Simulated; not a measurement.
# ZrRu: a single-point run

Aim: a sound single-point run of ZrRu. The structure is shown as the input types it.

Method: Kohn-Sham DFT, with the functional, basis and potentials that each input names (as first typed).

## (1) Starting point

The structure is cubic, space group Pm-3m (No. 221). Conventional cell: a = 3.250 Å, b = 3.250 Å, c = 3.250 Å, α = 90.00°, β = 90.00°, γ = 90.00°. Zr (site symmetry m-3m) is surrounded by 8 Ru at 2.81 Å. Ru (site symmetry m-3m) has 8 Zr at 2.81 Å as nearest neighbours.

Coordinates:

```xyz
2
Lattice="3.2500 0.0000 0.0000 0.0000 3.2500 0.0000 0.0000 0.0000 3.2500" Properties=species:S:1:pos:R:3 pbc="T T T"
Zr    1.6250    1.6250    1.6250
Ru    0.0000    0.0000    0.0000
```

## (2) Input and run

File input.yaml:

```yaml
crystal:
  lattice:
    - [3.25, 0.0, 0.0]
    - [0.0, 3.25, 0.0]
    - [0.0, 0.0, 3.25]
  atoms:
    - { symbol: Zr, position: [0.5, 0.5, 0.5] }
    - { symbol: Ru, position: [0.0, 0.0, 0.0] }
kpoints:
  mp_grid: { grid: [13, 13, 13] }
  band_path:
    path:
      - [0.0, 0.0, 0.0]
      - [0.0, 0.5, 0.0]
      - [0.5, 0.5, 0.0]
      - [0.0, 0.0, 0.0]
      - [0.5, 0.5, 0.5]
      - [0.0, 0.5, 0.0]
      - [0.5, 0.5, 0.5]
      - [0.5, 0.5, 0.0]
    npoints: 5
scf:
  occupations: { method: fermi_dirac, width: 0.08 }
  max_iter: 50
hamiltonian:
  xc: r2scan
  pseudopotentials: { kind: all_electron, lapw: { basis_error: 0.00025 } }
  hubbard: { sites: [{ species: Ru, l: d, u_eff: 40.0 }] }
output:
  forces: true
  stress: true
  eigenvalues: true
```

Run with:

```console
$ dft run input.yaml --threads 1 --pin off --max-ram 2048MiB --backend cpu --events-out ev --progress --plain --runs-dir out
```

Output, cut to the lines that bear on the results:

```text
Zr: projections on atomic orbitals take those of the free atom 1s2 2s2 2p6 3s2 3p6 3d10 4s2 4p6 4d2 5s2, of charge +0.00 (hamiltonian.pseudopotentials.projection_atoms)
Ru: projections on atomic orbitals take those of the free atom 1s2 2s2 2p6 3s2 3p6 3d10 4s2 4p6 4d7 5s1, of charge +0.00 (hamiltonian.pseudopotentials.projection_atoms)
LAPW: plane waves up to 8.384 Å⁻¹, error target 2.5e-4 eV per atom; small_component_spin mean_spin; Zr in spheres of 1.370 Å, 30 of its electrons in bands, Dirac shells []; Ru in spheres of 1.444 Å, 26 of its electrons in bands, Dirac shells []
[...]
Pseudopotentials: kind: all_electron
Pseudopotential: Zr, LAPW, valence charge 30, Koelling and Harmon's equation, gaussian nucleus
Pseudopotential: Ru, LAPW, valence charge 26, Koelling and Harmon's equation, gaussian nucleus
Functional definition: r2SCAN
[...]
Crystal: 2 atoms, lattice volume = 34.328 Å³
Basis set: ecut = 267.7817755456942 eV, 341 PW (Γ), exchange–correlation at level 3
Bands: 34, of which v1, the nominal top of the filled ones, is band 28 counted from 1 (27 counted from 0)
Symmetry: 48 space group operations
Space group: Pm-3m (ITA 221), of the structure as read, at distance tolerance 3.3e-5 Å
k-points: 84 of 2197
[...]
SCF iter   1: F=—  HF=-221228.538865 eV  |F-HF|=—  |Δ(HF+E_count)|=         —  Δρ=1.10e-1  dr2=8.55e0  dr2_τ=6.20e0  ethr=1.53e-2  ⟨swp⟩=2.0  Hψ=17099  notcnv=0
[...]
the estimated basis errors exceed what lapw.basis_error allows. The state is to be solved again on a larger basis, with plane waves up to 369.417 eV (267.782 eV so far)
[...]
the basis was enlarged: its passes take 2.8 MiB over the memory plan, 1 of 1 planned eigensolver slots
[...]
the run goes on from the SCF that solved its state again
the estimated basis errors exceed what lapw.basis_error allows. The state is to be solved again on a larger basis, with plane waves up to 426.632 eV (369.417 eV so far)
[...]
the basis was enlarged: its passes take 3.0 MiB over the memory plan, 1 of 1 planned eigensolver slots
[...]
the basis was enlarged: its passes take 4.0 MiB over the memory plan, 1 of 1 planned eigensolver slots
SCF iter   4: F=-221232.959572 eV  HF=-221232.959572 eV  |F-HF|=9.78e-9  |Δ(HF+E_count)|=   4.96e-8  Δρ=2.09e-6  dr2=1.73e-9  dr2_τ=2.77e-10  ethr=9.63e-12 (applied; sched 2.99e-12)  ⟨swp⟩=3.0  Hψ=9075  notcnv=0
[...]
the run goes on from the SCF that solved its state again
NSCF: frozen V_eff on 36 k-points
SCF converged after 17 iterations
Free energy (F): -221232.959572 eV
[...]
E sigma→0 (E₀):  -221232.930594 eV
Entropy (-TS):   -0.057955 eV (-28.978 meV/atom)
Fermi energy:    18.335387 eV
[...]
--- Forces (eV/Å), atoms counted from 1 ---
  atom   1  Zr    -0.00000000     0.00000000     0.00000000
  atom   2  Ru     0.00000000    -0.00000000     0.00000000
[...]
--- Stress (GPa, compression-positive) ---
       19.548556      -0.000000      -0.000000
       -0.000000      19.548556       0.000000
       -0.000000       0.000000      19.548556
  P = ⅓ Tr σ = 19.5486 GPa (195.486 kbar)
--- Band table (eV; the first three rows and the last of 84) ---
[...]
Occupation matrices written to <dir>
```

Run time: 2.9 min. Hardware: 1 thread of Arm Neoverse V1, shared host; peak memory 0.98 GiB.

## (3) Checking the result

The program finished normally, with warnings (filled band counts differ across k points). It gives a pressure of 20 GPa, which is large; a structure far from rest gives such values too, whatever the setting.

The suspect setting: hamiltonian.hubbard.sites is [{species: Ru, l: d, u_eff: 40.0}]. The Hubbard parameter is far from any physical value.

The test: delete hamiltonian.hubbard.sites.

## (4) A check with that setting changed

Level of this run: DFT, r2SCAN, all-electron LAPW, scalar-relativistic.

Besides the cure, the input differs in scf.max_iter.

input.yaml, as its differences from that of step 2:

```diff
@@ -23,3 +23,2 @@
   occupations: { method: fermi_dirac, width: 0.08 }
-  max_iter: 50
 hamiltonian:
@@ -27,3 +26,2 @@
   pseudopotentials: { kind: all_electron, lapw: { basis_error: 0.00025 } }
-  hubbard: { sites: [{ species: Ru, l: d, u_eff: 40.0 }] }
 output:
```

Run with:

```console
$ dft run input.yaml --threads 1 --pin off --max-ram 2048MiB --backend cpu --events-out ev --progress --plain --runs-dir out
```

From the output:

```text
[...]
Basis set: ecut = 267.7817755456942 eV, 341 PW (Γ), exchange–correlation at level 3
[...]
k-points: 84 of 2197
[...]
SCF iter   1: F=—  HF=-221257.414446 eV  |F-HF|=—  |Δ(HF+E_count)|=         —  Δρ=3.79e-2  dr2=4.41e-1  dr2_τ=1.63e0  ethr=7.85e-4  ⟨swp⟩=2.4  Hψ=17706  notcnv=0
preconditioner: auto → Kerker (q_TF=auto, 2.960 Å⁻¹)  [metal: Δε(μ)=0.137 eV  Ē_g=6.448 eV  σ=0.080 eV  W_gap=0.40  n_scr=18 (ndim 8)  ℏωp=22.0 eV  f_vac=0.000  D(μ)=0.55/eV (n_scr^D=0)]
SCF iter   2: F=—  HF=-221258.200162 eV  |F-HF|=—  |Δ(HF+E_count)|=   7.86e-1  Δρ=7.12e-2  dr2=3.48e0  dr2_τ=9.23e0  ethr=7.85e-4  ⟨swp⟩=2.7  Hψ=9079  notcnv=0  recentre
[...]
SCF iter  11: F=—  HF=-221256.857847 eV  |F-HF|=—  |Δ(HF+E_count)|=   6.41e-7  Δρ=1.24e-5  dr2=1.04e-7  dr2_τ=4.87e-7  ethr=5.86e-9  ⟨swp⟩=2.0  Hψ=8523  notcnv=0
SCF iter  12: F=-221256.857847 eV  HF=-221256.857847 eV  |F-HF|=8.15e-10  |Δ(HF+E_count)|=   2.33e-8  Δρ=2.49e-6  dr2=3.14e-9  dr2_τ=3.31e-9  ethr=1.86e-10  ⟨swp⟩=2.0  Hψ=8523  notcnv=0
[...]
SCF converged after 12 iterations
Free energy (F): -221256.857847 eV
[...]
E sigma→0 (E₀):  -221256.852483 eV
[...]
Fermi energy:    21.098925 eV
[...]
  P = ⅓ Tr σ = 1.6812 GPa (16.812 kbar)
[...]
```

Wall time 51 s (1 thread of Arm Neoverse V1, shared host); peak memory 0.59 GiB.

| run | ending | energy change | pressure (GPa) | gap (eV) | force (eV/Å) | cycles | time |
| --- | --- | --- | --- | --- | --- | --- | --- |
| first try | converged | +11.95 eV/atom (U changed: no physical gain or loss) | 19.5 | 0.00 | 0.00 | 17 | 2.9 min |
| second try | converged | 0 | 1.7 | 0.00 | 0.00 | 12 | 51 s |

## (5) Results

| quantity | value |
| --- | --- |
| first try | converged, 17 SCF cycles |
| fault in the input | unphysical U |
| second try | converged, 12 SCF cycles |
| total energy | -221256.8578 eV |
| pressure | 1.68 GPa |
| gap on the mesh | none (metal on this mesh) |
| largest force | 0.000 eV/Å |

What this shows: Both runs converge, but their results differ; on mending, the pressure goes from 19.5 to 1.7 GPa. Only the second answers the question as it was meant.
